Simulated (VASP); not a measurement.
Set up this calculation in VASP 6.6.1, as the native input.

* Task: single point
* Functional: PBE
* Potentials or basis: VASP PAW PBE potentials, release 64 (Te, In_d)
* Cutoff: 520 eV
* k mesh: 8 × 8 × 8
* Occupations: gaussian, width 0.012 eV
* Spin: no spin polarisation
* Further INCAR settings: ALGO = Normal; EDIFF = 1e-06; NBANDS = 16

The structure of InTe lies in POSCAR:

```
InTe
1.0
    0.0000000000      3.0800000000      3.0800000000
    3.0800000000      0.0000000000      3.0800000000
    3.0800000000      3.0800000000      0.0000000000
Te In
1 1
Direct
    0.5000000000      0.5000000000      0.5000000000
    0.0000000000      0.0000000000      0.0000000000
```

The input as run:

INCAR

```
  PREC = Accurate
  ENCUT = 520
  EDIFF = 1E-6
  ISMEAR = 0
  SIGMA = 0.012
  LREAL = False
  LASPH = True
  NELM = 60
  ALGO = Normal
  ISIF = 2
  LWAVE = False
  LCHARG = False
  GGA = PE
  NBANDS = 16
```

KPOINTS

```
regular mesh
0
Gamma
  8 8 8
```

Potentials or basis: VASP PAW PBE potentials, release 64 (Te, In_d).

Command:

```bash
$ cat potpaw_PBE.64/Te/POTCAR potpaw_PBE.64/In_d/POTCAR > POTCAR
$ mpirun -np 1 vasp_std > vasp.out
```

Results of the run:

The pressure is 3.0 GPa and the band gap on the k mesh is none (metal or under the smearing width).

Wall time 14 s on 1 thread of AMD EPYC 9R45 96-Core Processor (Zen 5), on a shared host, peak memory 0.16 GiB.
